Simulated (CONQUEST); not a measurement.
# MgTe under changes of volume

One of the cells (32.423 Å³/atom); the others are scaled copies at fixed shape and fractional positions:

```
Te Mg
1.0
     4.52000    0.00000    0.00000
     0.00000    7.33000    0.00000
     0.00000    0.00000    7.82887
Te Mg
4 4
Direct
  0.00000 0.88500 0.33333
  0.50000 0.88500 0.83333
  0.00000 0.38500 0.66667
  0.50000 0.38500 0.16667
  0.00000 0.50000 0.33333
  0.50000 0.50000 0.83333
  0.00000 0.00000 0.66667
  0.50000 0.00000 0.16667
```

```yaml
Program: CONQUEST 1.3
Functional: LDA
Potentials_or_basis: PseudoDojo NC LDA, DZP, grid of 48 × 72 × 80 points
k_mesh: 6 × 4 × 4
Occupations: fermi-dirac, width 0.05 eV
Spin: no spin polarisation
```

| volume (Å³/atom) | energy over the lowest point (meV/atom) | pressure (GPa) | gap on the mesh (eV) | largest force (eV/Å) |
| --- | --- | --- | --- | --- |
| 30.477 | 41.89 | 4.4 | 2.55 | 0.291 |
| 31.126 | 26.11 | 3.4 | 2.44 | 0.278 |
| 31.774 | 14.46 | 2.4 | 2.34 | 0.267 |
| 32.423 | 6.43 | 1.5 | 2.24 | 0.253 |
| 33.071 | 1.71 | 0.8 | 2.15 | 0.243 |
| 33.720 | 0.00 | 0.1 | 2.05 | 0.233 |
| 34.368 | ? | ? | ? | ? |

**Question.** What does the run at 34.368 Å³/atom give?

**Answer.** Energy over the lowest point 1.06 meV/atom; pressure -0.6 GPa; gap on the mesh 1.97 eV; largest force 0.222 eV/Å.

Worked out: A Birch-Murnaghan fit of order 3 (a polynomial in V^(-2/3)) to the other rows has its minimum at 33.80 Å³/atom, just outside them, with B0 = V·E''(V) = 34 GPa and B' = 4.3 at fixed shape and positions, which overstates the stiffness. It gives 0.97 meV/atom at 34.368 Å³/atom, against the run's 1.06, and -dE/dV = -0.6 GPa, against -0.6. A straight line through the other rows of the gap, of slope -4.9 eV per unit of ln V, extrapolates to 1.96 eV, against the run's 1.97.

Energies are extrapolated to zero smearing.

Caveats: spin-orbit coupling is left out, which moves the levels of the heavy elements; the basis of atomic orbitals isn't converged, which shifts pressures, moduli and gaps.

A mesh can miss the band edges.

Timing: 7 timed runs behind this (LDA equation of state) needed 2.7 to 3.1 min of wall time each (median 3.1 min), on one thread of AMD EPYC (Zen 3). Launch command: `OMP_NUM_THREADS=1 Conquest`. The hosts were shared with other jobs, which can slow a run.
